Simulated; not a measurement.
BCl2 in its lowest state found on the top face of a (111) slab of Al (Fm-3m (No. 225)), 4 planes, outer planes Al (top) and Al (bottom); 1 a cell of 27.47 Å², its atoms last:

```yaml
crystal:
  lattice:
    - [5.63242, 0.00000, 0.00000]
    - [-2.81621, 4.87782, 0.00000]
    - [0.00000, 0.00000, 26.76828]
  atoms:
    - { symbol: Al, position: [0.33333, 0.16667, 0.31754] }
    - { symbol: Al, position: [0.33333, 0.66667, 0.31754] }
    - { symbol: Al, position: [0.83333, 0.16667, 0.31754] }
    - { symbol: Al, position: [0.83333, 0.66667, 0.31754] }
    - { symbol: Al, position: [0.66667, 0.33333, 0.40344] }
    - { symbol: Al, position: [0.66667, 0.83333, 0.40344] }
    - { symbol: Al, position: [0.16667, 0.33333, 0.40344] }
    - { symbol: Al, position: [0.16667, 0.83333, 0.40344] }
    - { symbol: Al, position: [0.99880, 0.49757, 0.48745] }
    - { symbol: Al, position: [0.99545, 0.99673, 0.48811] }
    - { symbol: Al, position: [0.50035, 0.50078, 0.48902] }
    - { symbol: Al, position: [0.50133, 0.99663, 0.48814] }
    - { symbol: Al, position: [0.32921, 0.66725, 0.57516] }
    - { symbol: Al, position: [0.33137, 0.16284, 0.57084] }
    - { symbol: Al, position: [0.83765, 0.66728, 0.57507] }
    - { symbol: Al, position: [0.83973, 0.17956, 0.57545] }
    - { symbol: B, position: [0.61508, 0.73061, 0.63760] }
    - { symbol: Cl, position: [0.48686, 0.47259, 0.68556] }
    - { symbol: Cl, position: [0.79176, 0.08327, 0.66591] }
```

Method: DFT PBE+D3(BJ), scalar-relativistic, plane waves, PAW. Plane waves to 420 eV, a k mesh through Γ of 6×6×1 on the computed 19-atom cell and Gaussian smearing (0.10 eV); no spin polarisation. A dipole correction removes the field between periodic images along c.

The clean top face has a work function of 4.06 eV. Adsorption changes the slab's dipole along +c by Δp = -0.1315 e·Å a cell (-0.63 D an adsorbate).

(1) What change of work function does the Helmholtz equation give?

(2) How does that compare with the calculation?

(3) What does the sign say about the electrons?

Spin polarisation was left out, and a magnetic state may lie lower.

## Answers

(1) A sheet of dipoles makes a step in an electron's potential energy of −e·Δp/(ε0·A), and e/ε0 = 180.95 eV·Å for Δp in e·Å: −180.95 × (-0.1315)/27.47 = +0.87 eV. This is the change of φ(top) − φ(bottom). If the bottom face is unmoved, φ(top) becomes 4.92 eV.

(2) φ(top) changes by +0.80 eV and φ(bottom) by -0.06 eV, so their difference changes by +0.86 eV. The slab is thin enough for the adsorbate to shift the Fermi level against the bottom face too.

(3) The change of dipole points into the surface (negative end outward), so the work function rises. The molecule's own dipole can set this sign. Δp also holds the adsorbate's own dipole and the moves of the surface atoms, so it isn't a charge transfer alone.

Wall times, where recorded: PBE+D3(BJ) cell relaxation, 2.6 s on 2 threads; PBE+D3(BJ) relaxation (5 runs, 3 to 19 atoms), 33 s to 8 min each on 1 to 2 threads. They ran on Intel Xeon 6975P-C (Granite Rapids) or Intel Xeon Platinum 8259CL (Skylake/Cascade Lake), where recorded. Launch command of the longest: `dft run input.yaml --threads 2 --pin off --max-ram 5120MiB --backend cpu --events-out ev --progress --plain --runs-dir out`. This isn't a like-for-like benchmark. Some hosts were shared, so the times are rough. The program was a development build.
